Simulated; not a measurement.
## HfCo: moving Hf off its site

HfCo, Pm-3m, a = 3.164 Å (as given, not relaxed at this level: -8.4 GPa). The structure is a COD entry; whether it is the stable form wasn't checked. The program: PBEsol, PAW, 420 eV, Γ-centred 16×16×16 mesh on 2 atoms, Gaussian smearing 0.15 eV; no spin polarisation.

```xyz
2
Lattice="3.1640 0.0000 0.0000 0.0000 3.1640 0.0000 0.0000 0.0000 3.1640" Properties=species:S:1:pos:R:3 pbc="T T T"
Hf    1.5820    1.5820    1.5820
Co    0.0000    0.0000    0.0000
```

Atom 1 (Hf) moves by x along the unit vector (-0.577, -0.577, -0.577), with its periodic images; all else is held. y is the free energy of the cell over the start, F the force along the path summed over the moved atoms. Symmetry makes y even in x.

```tsv
x (Å)	y (meV)	F (eV/Å)
-0.200	71.7	0.71
-0.100	18.0	0.36
0.000	0.0	0.00
0.025	1.1	-0.09
0.050	?	?
0.075	10.1	-0.27
0.125	28.1	-0.45
0.150	40.4	-0.54
0.175	54.9	-0.63
```

**Question.** Fit y = c2 x² + c4 x⁴ to the energies of the other rows, give the force constant, and predict energy and force of the missing row.

**Answer.** Least squares on the rows shown. y = 1800 x² − 198.3 x⁴. The force constant is 2 c2 = 3.60 eV/Å², for the cell as given, at -8.4 GPa (for all images moving together, not for a lone atom). With two atoms in a cubic cell this is the optical mode at Γ (in a metal it hangs on mesh and smearing): ω = 521.5 √(2 c2/μ) = 149 cm⁻¹ for μ = 44.30 u. The force −dy/dx at the missing row is -0.18 eV/Å (computed -0.18). At x = 0.050 the fit asked for gives 4.5 meV. The run gave 4.5 meV, the same to the digits shown.

Spin–orbit coupling is left out, which can shift energies with elements as heavy as these.

Cost: 9 runs of about 5.6 core-minutes in all, on Arm Neoverse V1 (shared hosts).